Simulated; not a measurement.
Input and command of a plane-wave DFT calculation:

```yaml
crystal:
  lattice:
    - [-4.7713290765, 0.0, 0.0]
    - [-2.3856645382, -4.13209219, 0.0]
    - [-2.3856645382, -1.3773640633, 9.8618003312]
  atoms:
    - { symbol: Al, position: [0.0276741221, 0.0276741221, 0.7357276336] }
    - { symbol: Al, position: [0.5107738949, 0.5107738949, 0.2864283154] }
    - { symbol: Al, position: [0.2523237812, 0.2523237812, 0.0617786563] }
    - { symbol: Al, position: [0.7692240085, 0.7692240085, 0.5110779745] }
    - { symbol: Al, position: [0.1653087978, 0.1653087978, 0.3228236066] }
    - { symbol: Al, position: [0.682209025, 0.682209025, 0.7721229249] }
    - { symbol: Al, position: [0.3731392192, 0.3731392192, 0.6993323424] }
    - { symbol: Al, position: [0.856238992, 0.856238992, 0.2500330241] }
    - { symbol: O, position: [1.0276327153, 0.6398037224, 0.8368449626] }
    - { symbol: O, position: [0.5107324881, 0.1229034952, 0.3875456443] }
    - { symbol: O, position: [0.8986442946, 0.2239794173, 0.1853109865] }
    - { symbol: O, position: [0.4155445218, 0.7408796445, 0.6346103047] }
    - { symbol: O, position: [0.2239794173, 0.5108153017, 0.1853109865] }
    - { symbol: O, position: [0.7408796445, 0.0277155289, 0.6346103047] }
    - { symbol: O, position: [0.3144685997, 1.0276327153, 0.8368449626] }
    - { symbol: O, position: [0.7975683725, 0.5107324881, 0.3875456443] }
    - { symbol: O, position: [0.6398037224, 0.3144685997, 0.8368449626] }
    - { symbol: O, position: [0.1229034952, 0.7975683725, 0.3875456443] }
    - { symbol: O, position: [0.5108153017, 0.8986442946, 0.1853109865] }
    - { symbol: O, position: [0.0277155289, 0.4155445218, 0.6346103047] }
basis:
  ecutwfc: 420
kpoints:
  mp_grid: { grid: [6, 6, 3] }
hamiltonian:
  xc: lda
scf:
  occupations: { method: gaussian, width: 0.05 }
output:
  forces: true
  stress: true
  eigenvalues: true
  write_density: true
  write_potential: true
  elf: true
  volumetric_format: npy
```

```bash
dft run input.yaml --threads 2 --pin off --max-ram 5120MiB --backend cpu --events-out ev --progress --plain --runs-dir out
```

Processor: Intel(R) Xeon(R) Platinum 8259CL CPU @ 2.50GHz (Skylake/Cascade Lake), 2 threads, on a host shared with other jobs.

Estimate time, memory and problem size.

About 56 s on 2 threads of Intel(R) Xeon(R) Platinum 8259CL CPU @ 2.50GHz (Skylake/Cascade Lake) (shared host), peak memory 0.82 GiB. It solves 68 bands at 56 k points (the mesh reduced by the symmetry that the task leaves, which can be less than the crystal's) with about 3771 plane waves, in 8 SCF iterations.
